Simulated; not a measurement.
**Calculated O-17 NMR of the central transition for KH4O2F**

Cell: a computed structure from the Materials Project (it need not be an observed phase), atoms as given.

Space group Pmc2_1 (No. 26); a = 4.1265, b = 5.1936, c = 8.8560 Å.

```
site  Wyckoff  site symmetry       x       y       z
   K       2b            m..  0.5000  0.6083  0.5000
  H3       4c              1  0.3101  0.9008  0.1801
  H5       2a            m..  0.0000  0.2259  0.2918
  H6       2a            m..  0.0000  0.1393  0.4627
 O11       2b            m..  0.5000  0.7971  0.2115
 O12       2a            m..  0.0000  0.2921  0.3963
   F       2a            m..  0.0000  0.0924  0.1109
```

One atom of each set is listed.

All values are calculated (DFT, PBE, plane waves and PAW, scalar-relativistic, 420 eV cutoff, Γ-centred 6×5×3 k-points, Fermi–Dirac smearing 0.02 eV), not measured.

O-17 has I = 5/2 and Q = -25.58 mb (Pyykkö 2018); at 9.4 T its Larmor frequency is ν₀ = 54.3 MHz. Only the quadrupole interaction is simulated: positions count from each site's isotropic chemical shift, and J coupling is left out, as are shift anisotropy and dipolar coupling, which fast spinning averages.

Task: Give C_Q, η, the quadrupolar product P_Q = |C_Q|(1 + η²/3)^½, the second-order isotropic shift and the breadth of the pattern (fast magic-angle spinning) for each O site.

Result: 

```tsv
site	first shell	C_Q (MHz)	η	P_Q (MHz)	δ_QIS (ppm)	breadth (kHz)
O11	2 H at 0.99 Å, angle 105°; also 2 K at 2.74–2.82 Å	8.21	0.84	9.13	-170	20.8
O12	2 H at 0.99 Å, angle 106°; also 2 K at 2.79 Å	8.38	0.85	9.33	-177	21.7
```

δ_QIS = −(ν_Q²/30ν₀²)[I(I+1) − 3/4](1 + η²/3) × 10⁶ ppm with ν_Q = 3|C_Q|/[2I(2I−1)]; it falls as 1/B₀² in ppm, and the breadth as 1/B₀ in kHz.

The broadest static pattern spans 72 kHz. The table holds for spinning faster than that; slower spinning leaves sidebands.

The run behind this (16 atoms in its input) took 9.4 s of wall time on one thread of AMD EPYC 9R45 (Zen 5). The command was `dft run input.yaml --threads 1 --pin off --max-ram 2560MiB --backend cpu --events-out ev --progress --plain --runs-dir out`. The host was shared with other jobs. The program was a development build.
